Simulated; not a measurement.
# NaNiO2 (C2/m): one cell, many starting occupations (series 2), part 2 of 2

Task: map the metastable states of NaNiO2 (C2/m) by varying the start. Cell and atoms stay fixed.

DFT PBE+U (U_eff = 5 eV on Ni d, around-mean-field double counting), plane waves, PAW. The steps go on from the part before.

## Step 5: Random orbitals: fully mixed, one electron more

Input file input.yaml:

```yaml
crystal:
  lattice:
    - [2.6650007, -1.43000038, 0.0]
    - [0.70734018, 1.43000038, 5.23600138]
    - [-3.91532104, 0.0, 10.47200276]
  atoms:
    - { symbol: Na, position: [0.5, 0.5, 0.0] }
    - { symbol: Ni, position: [0.0, 0.0, 0.0], spin: 2.0 }
    - { symbol: O, position: [0.278, 0.278, 0.2585] }
    - { symbol: O, position: [0.722, 0.722, 0.7415] }
    - { symbol: Na, position: [0.5, 0.5, 0.5] }
    - { symbol: Ni, position: [0.0, 0.0, 0.5], spin: -2.0 }
    - { symbol: O, position: [0.278, 0.278, 0.7585] }
    - { symbol: O, position: [0.722, 0.722, 0.2415] }
basis:
  ecutwfc: 420
  ecutrho_ratio: 4
kpoints:
  mp_grid: { grid: [8, 8, 4] }
hamiltonian:
  xc: pbe
  hubbard:
    sites:
      - { site: 1, l: d, u_eff: 5.0, starting_ns: [{ spin: up, occupation_matrix: s1up }, { spin: down, occupation_matrix: s1down }] }
      - { site: 5, l: d, u_eff: 5.0, starting_ns: [{ spin: up, occupation_matrix: s5up }, { spin: down, occupation_matrix: s5down }] }
    double_counting: amf
    occupation_matrices:
      s1up:
        matrix:
          - [0.97, 0.0, 0.0, 0.0, 0.0]
          - [0.0, 0.97, 0.0, 0.0, 0.0]
          - [0.0, 0.0, 0.97, 0.0, 0.0]
          - [0.0, 0.0, 0.0, 0.97, 0.0]
          - [0.0, 0.0, 0.0, 0.0, 0.97]
      s1down:
        matrix:
          - [0.73675, -0.17378, -0.14445, 0.1004, 0.32564]
          - [-0.17378, 0.74848, -0.31891, 0.1543, 0.07525]
          - [-0.14445, -0.31891, 0.39554, 0.24465, -0.18251]
          - [0.1004, 0.1543, 0.24465, 0.85813, 0.00437]
          - [0.32564, 0.07525, -0.18251, 0.00437, 0.21111]
      s5up:
        matrix:
          - [0.67687, 0.30628, 0.2447, -0.19378, -0.03622]
          - [0.30628, 0.52771, -0.12403, 0.22934, -0.25053]
          - [0.2447, -0.12403, 0.624, 0.13283, 0.3407]
          - [-0.19378, 0.22934, 0.13283, 0.83599, 0.03943]
          - [-0.03622, -0.25053, 0.3407, 0.03943, 0.28544]
      s5down:
        matrix:
          - [0.97, 0.0, 0.0, 0.0, 0.0]
          - [0.0, 0.97, 0.0, 0.0, 0.0]
          - [0.0, 0.0, 0.97, 0.0, 0.0]
          - [0.0, 0.0, 0.0, 0.97, 0.0]
          - [0.0, 0.0, 0.0, 0.0, 0.97]
    ns_hold: { iters: 12 }
scf:
  occupations: { method: gaussian, width: 0.05 }
  lower_state_search: "off"
  max_iter: 150
output:
  forces: true
  stress: true
  eigenvalues: true
  populations: true
  hubbard: { sites: [{ site: 1, l: d }, { site: 5, l: d }] }
magnetization:
  spin_polarized: true
```

The typed matrices put 0.97 on the chosen orbitals and 0.02 on the others, and are held for 12 cycles.

Run with:

```
dft run input.yaml --threads 4 --pin off --max-ram 6144MiB --backend cpu --events-out ev --progress --plain --runs-dir out
```

What it wrote, cut to the lines that bear on the results:

```text
Warning: crystal.symmetry: narrowed to the stabiliser of the occupation matrices — unitary ops 2 → 2, anti-unitary 2 → 0; lowered by the specified shells (site 1, l: d), (site 5, l: d); largest admitted image defect 4.4e-16, smallest excluded 5.2e-1 — at a splitting's scale: the group the [...]
Warning: RAYON_NUM_THREADS=4 ignored (pool sized by the plan → 4); use --threads N
[...]
Na: projections on atomic orbitals take those of the free atom [He] 2s2 2p6 3s1, of charge +0.00 (hamiltonian.pseudopotentials.projection_atoms); the dataset's partial waves leave at most 1.8e-8 of an orbital's norm unspanned inside its sphere
Ni: projections on atomic orbitals take those of the free atom [Ne] 3s2 3p6 3d8 4s2, of charge +0.00 (hamiltonian.pseudopotentials.projection_atoms); the dataset's partial waves leave at most 1.6e-6 of an orbital's norm unspanned inside its sphere
[...]
  Ni1 d_3D dn     Tr n = 3.6692  λ = 0.218 0.457 0.997 0.998 0.999  [xz 0.61 (Eg 1.00) Ag(1.00)/Ag(1.00) | yz 0.68 (Eg 1.00) Bg(1.00)/Ag(1.00) | 3× z2 0.33 (T2g 1.00) Ag(0.67)/Ag(1.00)]
  specified occupation → Ni1 d_3D up: matrix, ‖Δ‖_F = 0.5430, Tr Δ = +0.4326, displaced = 0.3241, d_λ = 0.5430; orbital distance = 0.0000
  specified occupation → Ni1 d_3D dn: matrix, ‖Δ‖_F = 1.4927, Tr Δ = -0.7192, displaced = 1.4284, d_λ = 0.4823; orbital distance = 1.7381
  Ni5 d_3D: site group C2h (2/m); on the run's cell Ci (-1)
  Ni5 d_3D up     Tr n = 3.6691  λ = 0.218 0.457 0.997 0.998 0.999  [xz 0.61 (Eg 1.00) Ag(1.00)/Ag(1.00) | yz 0.68 (Eg 1.00) Bg(1.00)/Ag(1.00) | 3× z2 0.33 (T2g 1.00) Ag(0.67)/Ag(1.00)]
  Ni5 d_3D dn     Tr n = 4.4174  λ = 0.430 0.993 0.998 0.998 0.998  [yz 0.66 (Eg 1.00) Bg(1.00)/Ag(1.00) | 4× x2-y2 0.25 (T2g 0.75) Ag(0.75)/Ag(1.00)]
  specified occupation → Ni5 d_3D up: matrix, ‖Δ‖_F = 1.3132, Tr Δ = -0.7191, displaced = 1.1898, d_λ = 0.4822; orbital distance = 1.4568
  specified occupation → Ni5 d_3D dn: matrix, ‖Δ‖_F = 0.5430, Tr Δ = +0.4326, displaced = 0.3241, d_λ = 0.5430; orbital distance = 0.0000
  Tr n, λ and their labels are of the run-group-symmetrised matrices; stabiliser: 4 of 8 elements of G0×{1,Θ} (closed), max defect 4.9e-4 at τ = 2.1e-3
```

Wall time 30 s (4 threads of Intel Xeon 6975P-C (Granite Rapids), shared host); peak memory 1.3 GiB.

End state: a gap on the mesh of 0.96 eV, pressure 0.1 GPa, moments in spheres Ni 0.74, -0.74; O -0.07, 0.07 μB, largest force component 0.82 eV/Å, 2 symmetry operations imposed. The program reports that the typed filling wasn't kept.

How the shells are filled (orbitals counted by the eigenvalues of the occupation matrices):

| shell | channel | electrons | over 0.8 | 0.2 to 0.8 | under 0.2 |
| --- | --- | --- | --- | --- | --- |
| Ni 3d (atom 2) | up | 4.42 | 4 | 1 | 0 |
| Ni 3d (atom 2) | down | 3.67 | 3 | 2 | 0 |
| Ni 3d (atom 6) | up | 3.67 | 3 | 2 | 0 |
| Ni 3d (atom 6) | down | 4.42 | 4 | 1 | 0 |

## Step 6: Random orbitals: drawn by pairs, first filling

Changes to input.yaml since step 5:

```diff
@@ -7,3 +7,3 @@
     - { symbol: Na, position: [0.5, 0.5, 0.0] }
-    - { symbol: Ni, position: [0.0, 0.0, 0.0], spin: 2.0 }
+    - { symbol: Ni, position: [0.0, 0.0, 0.0], spin: 3.0 }
     - { symbol: O, position: [0.278, 0.278, 0.2585] }
@@ -11,3 +11,3 @@
     - { symbol: Na, position: [0.5, 0.5, 0.5] }
-    - { symbol: Ni, position: [0.0, 0.0, 0.5], spin: -2.0 }
+    - { symbol: Ni, position: [0.0, 0.0, 0.5], spin: -3.0 }
     - { symbol: O, position: [0.278, 0.278, 0.7585] }
@@ -36,14 +36,14 @@
         matrix:
-          - [0.73675, -0.17378, -0.14445, 0.1004, 0.32564]
-          - [-0.17378, 0.74848, -0.31891, 0.1543, 0.07525]
-          - [-0.14445, -0.31891, 0.39554, 0.24465, -0.18251]
-          - [0.1004, 0.1543, 0.24465, 0.85813, 0.00437]
-          - [0.32564, 0.07525, -0.18251, 0.00437, 0.21111]
+          - [0.73413, 0.0, 0.0, 0.41042, 0.0]
+          - [0.0, 0.73413, 0.41042, 0.0, 0.0]
+          - [0.0, 0.41042, 0.25587, 0.0, 0.0]
+          - [0.41042, 0.0, 0.0, 0.25587, 0.0]
+          - [0.0, 0.0, 0.0, 0.0, 0.02]
       s5up:
         matrix:
-          - [0.67687, 0.30628, 0.2447, -0.19378, -0.03622]
-          - [0.30628, 0.52771, -0.12403, 0.22934, -0.25053]
-          - [0.2447, -0.12403, 0.624, 0.13283, 0.3407]
-          - [-0.19378, 0.22934, 0.13283, 0.83599, 0.03943]
-          - [-0.03622, -0.25053, 0.3407, 0.03943, 0.28544]
+          - [0.73413, 0.0, 0.0, 0.41042, 0.0]
+          - [0.0, 0.73413, 0.41042, 0.0, 0.0]
+          - [0.0, 0.41042, 0.25587, 0.0, 0.0]
+          - [0.41042, 0.0, 0.0, 0.25587, 0.0]
+          - [0.0, 0.0, 0.0, 0.0, 0.02]
       s5down:
@@ -55,3 +55,3 @@
           - [0.0, 0.0, 0.0, 0.0, 0.97]
-    ns_hold: { iters: 12 }
+    ns_hold: { iters: 5 }
 scf:
```

The typed matrices put 0.97 on the chosen orbitals and 0.02 on the others, and are held for 5 cycles.

Run with:

```
dft run input.yaml --threads 4 --pin off --max-ram 6144MiB --backend cpu --events-out ev --progress --plain --runs-dir out
```

What it wrote, cut to the lines that bear on the results:

```text
Warning: RAYON_NUM_THREADS=4 ignored (pool sized by the plan → 4); use --threads N
[...]
Na: projections on atomic orbitals take those of the free atom [He] 2s2 2p6 3s1, of charge +0.00 (hamiltonian.pseudopotentials.projection_atoms); the dataset's partial waves leave at most 1.8e-8 of an orbital's norm unspanned inside its sphere
Ni: projections on atomic orbitals take those of the free atom [Ne] 3s2 3p6 3d8 4s2, of charge +0.00 (hamiltonian.pseudopotentials.projection_atoms); the dataset's partial waves leave at most 1.6e-6 of an orbital's norm unspanned inside its sphere
O: projections on atomic orbitals take those of the free atom [He] 2s2 2p4, of charge +0.00 (hamiltonian.pseudopotentials.projection_atoms); the dataset's partial waves leave at most 1.9e-8 of an orbital's norm unspanned inside its sphere
[...]
[... 1 set-up line as earlier in the session ...]
[...]
  specified occupation → Ni1 d_3D up: matrix, ‖Δ‖_F = 0.5431, Tr Δ = +0.4326, displaced = 0.3241, d_λ = 0.5431; orbital distance = 0.0000
  specified occupation → Ni1 d_3D dn: matrix, ‖Δ‖_F = 1.4633, Tr Δ = -1.6692, displaced = 1.3966, d_λ = 1.0894; orbital distance = 1.2611
  Ni5 d_3D: site group C2h (2/m); on the run's cell Ci (-1)
  Ni5 d_3D up     Tr n = 3.6692  λ = 0.218 0.457 0.997 0.998 0.999  [xz 0.61 (Eg 1.00) Ag(1.00)/Ag(1.00) | yz 0.68 (Eg 1.00) Bg(1.00)/Ag(1.00) | 3× z2 0.33 (T2g 1.00) Ag(0.67)/Ag(1.00)]
  Ni5 d_3D dn     Tr n = 4.4174  λ = 0.430 0.993 0.998 0.998 0.998  [yz 0.66 (Eg 1.00) Bg(1.00)/Ag(1.00) | 4× x2-y2 0.25 (T2g 0.75) Ag(0.75)/Ag(1.00)]
  specified occupation → Ni5 d_3D up: matrix, ‖Δ‖_F = 1.4633, Tr Δ = -1.6692, displaced = 1.3966, d_λ = 1.0894; orbital distance = 1.2611
  specified occupation → Ni5 d_3D dn: matrix, ‖Δ‖_F = 0.5431, Tr Δ = +0.4326, displaced = 0.3241, d_λ = 0.5431; orbital distance = 0.0000
  Tr n, λ and their labels are of the run-group-symmetrised matrices; stabiliser: 4 of 8 elements of G0×{1,Θ} (closed), max defect 1.5e-15 at τ = 1.6e-3
```

It took 13 s on 4 threads of Intel Xeon 6975P-C (Granite Rapids), shared host; peak memory 1.2 GiB.

Result: a gap on the mesh of 0.96 eV, pressure 0.1 GPa, moments in spheres Ni 0.74, -0.74; O -0.07, 0.07 μB, largest force component 0.82 eV/Å, 2 symmetry operations imposed. The program reports that the typed filling wasn't kept.

The shells' filling, with natural orbitals sorted by occupation:

| shell | channel | electrons | over 0.8 | 0.2 to 0.8 | under 0.2 |
| --- | --- | --- | --- | --- | --- |
| Ni 3d (atom 2) | up | 4.42 | 4 | 1 | 0 |
| Ni 3d (atom 2) | down | 3.67 | 3 | 2 | 0 |
| Ni 3d (atom 6) | up | 3.67 | 3 | 2 | 0 |
| Ni 3d (atom 6) | down | 4.42 | 4 | 1 | 0 |

## Step 7: The states in order of energy

This closing draws on all 2 parts.

Energies count from the lowest free state and have the smearing extrapolated to zero.

| start | energy (meV/atom) | gap (eV) | pressure (GPa) | largest moment (μB) | SCF cycles | time |
| --- | --- | --- | --- | --- | --- | --- |
| random orbitals: single harmonics, second filling | 0.0 | 0.96 | 0.1 | 0.74 | 49 | 25 s |
| random orbitals: fully mixed, first filling | 0.0 | 0.96 | 0.1 | 0.74 | 34 | 15 s |
| random orbitals: drawn by pairs, first filling (earlier series) | 0.0 | 0.96 | 0.1 | 0.74 | 79 | 73 s |
| random orbitals: drawn by pairs, first filling | 0.0 | 0.96 | 0.1 | 0.74 | 31 | 13 s |
| random orbitals: fully mixed, one electron more | 0.0 | 0.96 | 0.1 | 0.74 | 45 | 30 s |
| random orbitals: single harmonics, first filling | 166.8 | 0.59 | 4.8 | 2.01 | 90 | 2.8 min |

The 6 free runs end at 2 energies more than 1 meV/atom apart (states closer than that can still differ), spread over 167 meV/atom; the lowest came from «random orbitals: single harmonics, second filling» and 4 more starts. Their gaps on the mesh range from 0.59 to 0.96 eV, so the gap depends on the state reached. Around-mean-field double counting penalises high spin, so low-spin or metallic winners can come from that choice. The lowest state found need not be the ground state, and the geometry wasn't relaxed for any of them.
